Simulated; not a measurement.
**Step by step: ScAg, 20 steps of 2.0 fs from 300 K**

These are results of an electronic-structure code, DFT, LDA, all-electron LAPW, scalar-relativistic, not measurements.

Command: `dft run input.yaml --threads 2 --pin off --max-ram 4096MiB --backend cpu --events-out ev --progress --plain --runs-dir out` The run took 12 min on 2 threads of Arm Neoverse V1, on a shared host, peak memory 0.63 GiB.

```yaml
crystal:
  lattice:
    - [6.824, 0.0, 0.0]
    - [0.0, 3.412, 0.0]
    - [0.0, 0.0, 3.412]
  atoms:
    - { symbol: Sc, position: [0.25, 0.5, 0.5] }
    - { symbol: Sc, position: [0.75, 0.5, 0.5] }
    - { symbol: Ag, position: [0.0, 0.0, 0.0] }
    - { symbol: Ag, position: [0.5, 0.0, 0.0] }
kpoints:
  mp_grid: { grid: [3, 6, 6] }
scf:
  occupations: { method: fermi_dirac, width: 0.08 }
hamiltonian:
  xc: lda
  pseudopotentials: { kind: all_electron, lapw: { basis_error: 0.001 } }
output:
  forces: true
  stress: true
md:
  timestep: 2.0
  n_steps: 20
  ensemble: nve
  temperature: 300
  initial_velocities: maxwell_boltzmann
  seed: 301015
```

The geometry is COD entry 1509537, unchecked; take it as a test cell.

Each frame lists Cartesian positions (Å) and forces (eV/Å). Free energies count from the first step, -330547.0034 eV.

Step 0 (t = 0.0 fs): E = 0.0 meV, T = 300 K, conserved energy 0.0 meV

```
Sc    1.7060    1.7060    1.7060     0.000   0.000   0.000
Sc    5.1180    1.7060    1.7060     0.000   0.000   0.000
Ag    0.0000    0.0000    0.0000     0.000   0.000   0.000
Ag    3.4120    0.0000    0.0000     0.000   0.000   0.000
```

Step 1 (t = 2.0 fs): E = +0.3 meV, T = 299 K, conserved energy 0.0 meV

```
Sc    1.7129    1.7084    1.7086    -0.029  -0.007  -0.010
Sc    5.1215    1.7030    1.7104    -0.009   0.009  -0.015
Ag   -0.0013    0.0014   -0.0048     0.017  -0.005   0.021
Ag    3.4090   -0.0012    0.0019     0.021   0.002   0.004
```

Step 2 (t = 4.0 fs): E = +1.1 meV, T = 297 K, conserved energy 0.0 meV

```
Sc    1.7198    1.7107    1.7113    -0.057  -0.014  -0.020
Sc    5.1249    1.7000    1.7148    -0.018   0.018  -0.031
Ag   -0.0026    0.0029   -0.0096     0.034  -0.010   0.043
Ag    3.4059   -0.0023    0.0038     0.041   0.005   0.008
```

Step 3 (t = 6.0 fs): E = +2.5 meV, T = 294 K, conserved energy 0.0 meV

```
Sc    1.7267    1.7130    1.7139    -0.086  -0.021  -0.029
Sc    5.1284    1.6970    1.7191    -0.028   0.027  -0.047
Ag   -0.0039    0.0043   -0.0144     0.051  -0.015   0.064
Ag    3.4029   -0.0035    0.0056     0.062   0.008   0.012
```

Step 4 (t = 8.0 fs): E = +4.4 meV, T = 289 K, conserved energy 0.0 meV

```
Sc    1.7335    1.7154    1.7165    -0.114  -0.028  -0.038
Sc    5.1318    1.6940    1.7234    -0.038   0.037  -0.062
Ag   -0.0051    0.0058   -0.0192     0.069  -0.020   0.085
Ag    3.3999   -0.0047    0.0075     0.083   0.011   0.016
```

Step 5 (t = 10.0 fs): E = +6.9 meV, T = 282 K, conserved energy 0.0 meV

```
Sc    1.7402    1.7177    1.7191    -0.142  -0.035  -0.047
Sc    5.1352    1.6911    1.7277    -0.048   0.046  -0.078
Ag   -0.0064    0.0072   -0.0239     0.086  -0.025   0.105
Ag    3.3970   -0.0058    0.0094     0.104   0.015   0.019
```

Step 6 (t = 12.0 fs): E = +9.8 meV, T = 275 K, conserved energy 0.0 meV

```
Sc    1.7468    1.7199    1.7216    -0.169  -0.043  -0.055
Sc    5.1386    1.6881    1.7319    -0.058   0.055  -0.094
Ag   -0.0076    0.0086   -0.0286     0.103  -0.031   0.126
Ag    3.3940   -0.0070    0.0113     0.124   0.019   0.023
```

Step 7 (t = 14.0 fs): E = +13.2 meV, T = 266 K, conserved energy 0.0 meV

```
Sc    1.7532    1.7222    1.7241    -0.195  -0.050  -0.062
Sc    5.1419    1.6853    1.7360    -0.068   0.064  -0.110
Ag   -0.0087    0.0101   -0.0333     0.119  -0.037   0.146
Ag    3.3911   -0.0082    0.0132     0.144   0.023   0.026
```

Step 8 (t = 16.0 fs): E = +17.0 meV, T = 256 K, conserved energy 0.0 meV

```
Sc    1.7594    1.7243    1.7265    -0.221  -0.058  -0.070
Sc    5.1451    1.6825    1.7400    -0.079   0.073  -0.125
Ag   -0.0099    0.0115   -0.0379     0.136  -0.043   0.166
Ag    3.3883   -0.0093    0.0151     0.164   0.028   0.029
```

Step 9 (t = 18.0 fs): E = +21.3 meV, T = 245 K, conserved energy 0.0 meV

```
Sc    1.7655    1.7265    1.7289    -0.246  -0.066  -0.077
Sc    5.1483    1.6798    1.7440    -0.090   0.082  -0.141
Ag   -0.0110    0.0128   -0.0424     0.152  -0.049   0.186
Ag    3.3855   -0.0104    0.0171     0.183   0.032   0.032
```

Step 10 (t = 20.0 fs): E = +25.8 meV, T = 234 K, conserved energy 0.0 meV

```
Sc    1.7714    1.7286    1.7312    -0.270  -0.074  -0.083
Sc    5.1514    1.6771    1.7477    -0.101   0.091  -0.156
Ag   -0.0120    0.0142   -0.0469     0.169  -0.055   0.205
Ag    3.3828   -0.0116    0.0190     0.203   0.037   0.034
```

Step 11 (t = 22.0 fs): E = +30.7 meV, T = 221 K, conserved energy 0.0 meV

```
Sc    1.7770    1.7306    1.7334    -0.294  -0.081  -0.089
Sc    5.1544    1.6745    1.7514    -0.112   0.100  -0.171
Ag   -0.0129    0.0155   -0.0513     0.184  -0.061   0.224
Ag    3.3802   -0.0127    0.0209     0.221   0.042   0.036
```

Step 12 (t = 24.0 fs): E = +35.7 meV, T = 208 K, conserved energy 0.0 meV

```
Sc    1.7824    1.7325    1.7355    -0.316  -0.089  -0.095
Sc    5.1573    1.6720    1.7549    -0.123   0.109  -0.186
Ag   -0.0138    0.0169   -0.0556     0.200  -0.068   0.243
Ag    3.3776   -0.0138    0.0229     0.239   0.048   0.037
```

Step 13 (t = 26.0 fs): E = +41.0 meV, T = 195 K, conserved energy 0.0 meV

```
Sc    1.7875    1.7344    1.7376    -0.337  -0.097  -0.100
Sc    5.1601    1.6696    1.7583    -0.134   0.118  -0.200
Ag   -0.0147    0.0182   -0.0598     0.214  -0.074   0.261
Ag    3.3752   -0.0148    0.0249     0.256   0.053   0.039
```

Step 14 (t = 28.0 fs):

```
Sc    1.7923    1.7362    1.7396
Sc    5.1628    1.6673    1.7614
Ag   -0.0154    0.0194   -0.0640
Ag    3.3728   -0.0159    0.0269
```

Step 15 (t = 30.0 fs): E = +51.7 meV, T = 167 K, conserved energy 0.0 meV

```
Sc    1.7968    1.7379    1.7415    -0.375  -0.112  -0.109
Sc    5.1654    1.6651    1.7644    -0.156   0.135  -0.227
Ag   -0.0161    0.0207   -0.0680     0.242  -0.087   0.296
Ag    3.3705   -0.0169    0.0289     0.289   0.064   0.040
```

Step 16 (t = 32.0 fs): E = +57.2 meV, T = 153 K, conserved energy 0.0 meV

```
Sc    1.8010    1.7395    1.7433    -0.393  -0.119  -0.113
Sc    5.1678    1.6630    1.7672    -0.167   0.142  -0.240
Ag   -0.0167    0.0219   -0.0720     0.255  -0.094   0.313
Ag    3.3683   -0.0179    0.0309     0.304   0.070   0.040
```

Step 17 (t = 34.0 fs): E = +62.5 meV, T = 139 K, conserved energy 0.0 meV

```
Sc    1.8048    1.7410    1.7450    -0.409  -0.125  -0.117
Sc    5.1701    1.6610    1.7698    -0.177   0.150  -0.252
Ag   -0.0172    0.0231   -0.0758     0.267  -0.100   0.329
Ag    3.3663   -0.0189    0.0329     0.318   0.075   0.040
```

Step 18 (t = 36.0 fs): E = +67.7 meV, T = 126 K, conserved energy 0.0 meV

```
Sc    1.8083    1.7424    1.7466    -0.423  -0.132  -0.120
Sc    5.1723    1.6592    1.7722    -0.187   0.157  -0.264
Ag   -0.0176    0.0242   -0.0795     0.279  -0.106   0.345
Ag    3.3643   -0.0199    0.0350     0.332   0.080   0.039
```

Step 19 (t = 38.0 fs): E = +72.7 meV, T = 113 K, conserved energy 0.0 meV

```
Sc    1.8114    1.7437    1.7481    -0.436  -0.138  -0.122
Sc    5.1742    1.6575    1.7744    -0.197   0.164  -0.274
Ag   -0.0178    0.0253   -0.0831     0.289  -0.112   0.359
Ag    3.3625   -0.0208    0.0370     0.344   0.086   0.037
```

Step 20 (t = 40.0 fs): E = +77.5 meV, T = 101 K, conserved energy +0.1 meV

```
Sc    1.8142    1.7448    1.7495    -0.447  -0.144  -0.125
Sc    5.1760    1.6559    1.7763    -0.206   0.171  -0.284
Ag   -0.0180    0.0264   -0.0865     0.298  -0.117   0.373
Ag    3.3608   -0.0217    0.0391     0.355   0.090   0.036
```

(1) Give the energy and forces of step 14.

(2) What is the mean temperature over the last 11 frames?

Answers

(1) E = +46.3 meV, T = 181 K, conserved energy 0.0 meV
```
Sc    1.7923    1.7362    1.7396    -0.357  -0.104  -0.105
Sc    5.1628    1.6673    1.7614    -0.145   0.126  -0.214
Ag   -0.0154    0.0194   -0.0640     0.229  -0.081   0.279
Ag    3.3728   -0.0159    0.0269     0.273   0.059   0.040
```

(2) 167 K; so short a run of so small a cell isn't equilibrated.
